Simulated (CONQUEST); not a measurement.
# PbI2 under changes of volume

One of the cells (41.788 Å³/atom); the others are scaled copies at fixed shape and fractional positions:

```
CELL_PARAMETERS angstrom
4.55500 0.00000 0.00000
0.00000 6.97700 0.00000
0.00000 0.00000 7.88949
ATOMIC_POSITIONS crystal
Pb 0.00000 0.00000 0.00000
Pb 0.50000 0.00000 0.50000
I 0.00000 0.73500 0.33333
I 0.50000 0.73500 0.83333
I 0.00000 0.26500 0.66667
I 0.50000 0.26500 0.16667
```

```yaml
Program: CONQUEST 1.3
Functional: PBEsol
Potentials_or_basis: PseudoDojo NC PBEsol, DZP, grid of 48 × 72 × 80 points
k_mesh: 6 × 4 × 4
Occupations: fermi-dirac, width 0.05 eV
Spin: no spin polarisation
```

| volume (Å³/atom) | energy over the lowest point (meV/atom) | pressure (GPa) | gap on the mesh (eV) | largest force (eV/Å) |
| --- | --- | --- | --- | --- |
| 39.281 | ? | ? | ? | ? |
| 40.117 | 8.54 | 1.5 | 2.22 | 0.402 |
| 40.953 | 2.59 | 0.8 | 2.24 | 0.290 |
| 41.788 | 0.00 | 0.2 | 2.26 | 0.175 |
| 42.624 | 0.49 | -0.3 | 2.27 | 0.075 |
| 43.460 | 3.57 | -0.8 | 2.29 | 0.016 |
| 44.296 | 9.05 | -1.3 | 2.30 | 0.111 |

**Question.** What does the run at 39.281 Å³/atom give?

**Answer.** Energy over the lowest point 18.20 meV/atom; pressure 2.2 GPa; gap on the mesh 2.19 eV; largest force 0.532 eV/Å.

Worked out: A Birch-Murnaghan fit of order 3 (a polynomial in V^(-2/3)) to the other rows has its minimum at 42.07 Å³/atom with B0 = V·E''(V) = 28 GPa and B' = 5.2 at fixed shape and positions, which overstates the stiffness. It gives 18.35 meV/atom at 39.281 Å³/atom, against the run's 18.20, and -dE/dV = 2.3 GPa, against 2.2. A straight line through the other rows of the gap, of slope 0.808 eV per unit of ln V, extrapolates to 2.21 eV, against the run's 2.19.

Energies are extrapolated to zero smearing.

Caveats: spin-orbit coupling is left out, which as a rule narrows the gap of such compounds by several tenths of an eV; this functional lacks dispersion, which binds the layers, so the pressure and a relaxed spacing across them are unreliable; the basis of atomic orbitals isn't converged, which shifts pressures, moduli and gaps.

A mesh can miss the band edges.

Timing: 7 timed runs behind this (PBEsol equation of state) needed 78 s to 2 min of wall time each (median 98 s), on one thread of Intel Xeon at 2.5 GHz (Skylake/Cascade Lake). Launch command: `OMP_NUM_THREADS=1 Conquest`. The hosts were shared with other jobs.
